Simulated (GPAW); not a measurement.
Here is a GPAW 26.7.0 calculation.

The input run.py:

```python
from ase import Atoms
from ase.filters import FrechetCellFilter
from ase.io import write
from ase.optimize import BFGS
from ase.units import GPa
from gpaw import GPAW, PW, setup_paths

setup_paths.insert(0, '.')

atoms = Atoms(['Hf', 'Hf', 'Hf'],
              cell=[[4.962329544, 0.0, 0.0],
                    [-2.481164772, 4.297503447, 0.0],
                    [0.0, 0.0, 3.08623225]],
              scaled_positions=[[0.0, 0.0, 0.0],
                                [0.3333333333, 0.6666666667, 0.5],
                                [0.6666666667, 0.3333333333, 0.5]],
              pbc=True)

calc = GPAW(mode=PW(600),
            xc='PBEsol',
            kpts={'size': (5, 5, 6), 'gamma': True},
            occupations={'name': 'fermi-dirac', 'width': 0.05},
            nbands=34,
            convergence={'density': 1e-05, 'forces': 0.0001},
            maxiter=150,
            txt='gpaw.txt')
atoms.calc = calc
opt = BFGS(FrechetCellFilter(atoms, scalar_pressure=5 * GPa), trajectory='relax.traj', logfile='-')
done = opt.run(fmax=0.02, steps=60)
calc.write('gs.gpw')
write('result.traj', atoms)
print('Converged:', done)
print('Cell:', atoms.cell.cellpar().round(4))
print('Volume:', round(atoms.get_volume(), 4))
print(atoms.get_scaled_positions().round(5))
```

Potentials or basis: PAW data sets generated in the run's folder for this functional, pw.

Launch:

```bash
$ gpaw-setup -f PBEsol Hf
$ OMP_NUM_THREADS=1 python run.py
```

**Question.** What does it give for the relaxed volume?

**Answer.** 20.62 Å³/atom.

**Question.** Predict the space group after relaxing (to 0.05 Å).

**Answer.** P6/mmm (No. 191).

**Question.** What does it give for the band gap on the k mesh?

**Answer.** None (metal or under the smearing width).

**Question.** Estimate the relaxed cell.

**Answer.** a = 4.859 Å, b = 4.859 Å, c = 3.025 Å, α = 90.00°, β = 90.00°, γ = 120.00°.

Stress tensor (GPa, compression positive):
```
4.91 0.00 0.00
0.00 4.91 0.00
0.00 0.00 5.15
```

Caveat: the real-space grid changes only in steps as the cell moves. Spin-orbit coupling is left out, which matters for the levels of Hf.

The PBEsol cell relaxation behind this (3 atoms in its input) took 89 s of wall time on one thread of Intel Xeon Platinum 8488C (Sapphire Rapids). The host was shared with other jobs.
